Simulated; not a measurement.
# Energy landscape near a AgAu structure

Computed with DFT PBEsol, scalar-relativistic, plane waves, PAW.

Settings: cutoff 420 eV, Γ-centred mesh 18×18×10 on the computed 2-atom cell, Gaussian smearing of 0.10 eV; no spin polarisation.

Reference cell:

```yaml
crystal:
  lattice:
    - [2.93517, 0.00000, 0.00000]
    - [-1.46758, 2.54193, 0.00000]
    - [0.00000, 0.00000, 4.69691]
  atoms:
    - { symbol: Ag, position: [0.00000, 0.00000, 0.50000] }
    - { symbol: Au, position: [0.66667, 0.33333, 0.00000] }
```

Each variant moves atoms of this cell by the vectors given, if any (Å), and then applies a symmetric strain (tensor components, Cartesian axes). The reference cell isn't relaxed at this level. Energies are per atom at zero smearing, counted from the lowest variant. Pressure is positive in compression.

1. strain (xx yy zz yz xz xy, %) -0.93 -0.93 8.07 0.00 0.00 0.00
2. strain (xx yy zz yz xz xy, %) 5.19 5.19 3.69 0.00 0.00 0.00
3. strain (xx yy zz yz xz xy, %) 3.96 3.96 -2.04 0.00 0.00 0.00
4. strain (xx yy zz yz xz xy, %) -5.92 -5.92 0.08 0.00 0.00 0.00
5. strain (xx yy zz yz xz xy, %) 5.92 5.92 -3.08 0.00 0.00 0.00; moves: Ag1 (0.000, 0.000, -0.030); Au2 (0.000, 0.000, 0.030)

```json
{"result": "A", "ΔE (meV/atom)": "70.1", "P (GPa)": "-10.86", "largest force (eV/Å)": "0.30"}
{"result": "B", "ΔE (meV/atom)": "131.9", "P (GPa)": "-15.18", "largest force (eV/Å)": "0.00"}
{"result": "C", "ΔE (meV/atom)": "0.0", "P (GPa)": "14.97", "largest force (eV/Å)": "0.00"}
{"result": "D", "ΔE (meV/atom)": "10.3", "P (GPa)": "-10.24", "largest force (eV/Å)": "0.00"}
{"result": "E", "ΔE (meV/atom)": "19.9", "P (GPa)": "-9.81", "largest force (eV/Å)": "0.00"}
```

Task: Which variant gave which result?

Result: A is 5, B is 2, C is 4, D is 1, E is 3. The pressure falls as the cell grows: from the smallest volume to the largest the variants are 4, 3, 1, 5, 2.

Spin–orbit coupling is left out, which can shift energies with elements as heavy as these.

Run times: 5 timed runs behind this (PBEsol single point; inputs of 2 atoms) took 6.1 to 12 s of wall time each (median 7 s), on one thread (processor not recorded). The program was a development build.
